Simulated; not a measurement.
Method: DFT PBE, scalar-relativistic, plane waves, PAW. Settings: cutoff 420 eV, Γ-centred meshes spaced at most about 0.3 Å⁻¹, and about 0.25 Å⁻¹ or finer for metals (2π included), Gaussian smearing. No spin polarisation.

Each guess is relaxed in cell and atoms at zero pressure, on a coarse mesh first where it starts far from rest and then on a converged one. The steps can't lower the symmetry of the start, but it can rise. Energies are static (0 K, no zero-point motion).

This guess for TaSi2 isn't its lowest structure:

Space group Cmmm (No. 65). a = 4.782 Å, b = 7.072 Å, c = 3.138 Å, α = 90.00°, β = 90.00°, γ = 90.00°
```csv
atom,site,symmetry,x,y,z
Ta,2b,mmm,0.5000,0.0000,0.0000
Si,4j,m2m,0.5000,0.6464,0.5000
```

Task: What does it relax into?

Result: Cmmm at 17.7 Å³/atom → P6/mmm at 14.9 Å³/atom. Conventional cell: a = 4.408 Å, c = 2.649 Å. Ta has 2 Ta at 2.65 Å and 12 Si at 2.87 Å; Si is surrounded by 5 Si at 2.54–2.65 Å and 6 Ta at 2.87 Å.

```cif
data_structure
_symmetry_space_group_name_H-M 'P6/mmm'
_symmetry_Int_Tables_number 191
_cell_length_a 4.4075
_cell_length_b 4.4075
_cell_length_c 2.6489
_cell_angle_alpha 90.000
_cell_angle_beta 90.000
_cell_angle_gamma 120.000
_cell_volume 44.56
loop_
_atom_site_label
_atom_site_type_symbol
_atom_site_symmetry_multiplicity
_atom_site_Wyckoff_symbol
_atom_site_fract_x
_atom_site_fract_y
_atom_site_fract_z
_atom_site_occupancy
Ta1 Ta 1 a 0.00000 0.00000 0.00000 1
Si1 Si 2 d 0.66667 0.33333 0.50000 1
```

Task: How far does this end lie above the lowest form of TaSi2 relaxed in the same way, and what is that form?

Result: It lies 0.50 eV/atom above the lowest of the 9 forms computed, a structure that the Crystallography Open Database (COD) lists. Space group P6_422 (No. 181), hexagonal, a = 4.806 Å, c = 6.597 Å. Around Ta lie 10 Si at 2.62–2.84 Å and 4 Ta at 3.26 Å; Si has 3 Si at 2.57–2.64 Å, 5 Ta at 2.62–2.84 Å, 2 Si at 2.84 Å, 2 Si at 3.18 Å and 2 Si at 3.34 Å. That form has 14.7 Å³/atom and no gap on its mesh, nor has the guess's end. Counting Si atoms around Ta (those within 1.25 times the shortest such distance or 1.15 times the sum of covalent radii), the guess's end has Ta 12 and the lowest form has Ta 10. The guess's end holds Si–Si bonds in all directions (shortest 2.54 Å); in the lowest form the shortest Si–Si distance is 2.57 Å, near bonding range too.

These runs have no spin–orbit coupling, which can matter for Ta. Some candidate types were left out of the draw beforehand, so a known form may be missing.

The guess sheds its orthorhombic distortion and becomes the AlB2 type, with flat silicon honeycombs between tantalum layers. That arrangement suits boron, which is small enough for strong in-plane bonds. Silicon is larger and favours π bonding less, and its shortest contacts here, 2.54 Å, are long for Si–Si single bonds. Along the c axis, by contrast, Ta–Ta is squeezed to 2.65 Å, shorter than in the metal.

The lowest form, the CrSi2 (C40) type known for TaSi2, relieves this mismatch: Ta–Ta opens to 3.26 Å, and all ten Ta–Si contacts are shorter than the 2.87 Å of the AlB2 type. Stronger Ta d–Si p bonding and less Ta–Ta repulsion probably account for much of the 0.50 eV/atom, whereas packing hardly can, since the volumes are nearly equal. Higher coordination thus brings no gain here.

The guess's primitive cell holds one formula unit and the C40 cell three, so the relaxation could not have reached C40, and its end point is no evidence of a barrier between the two.
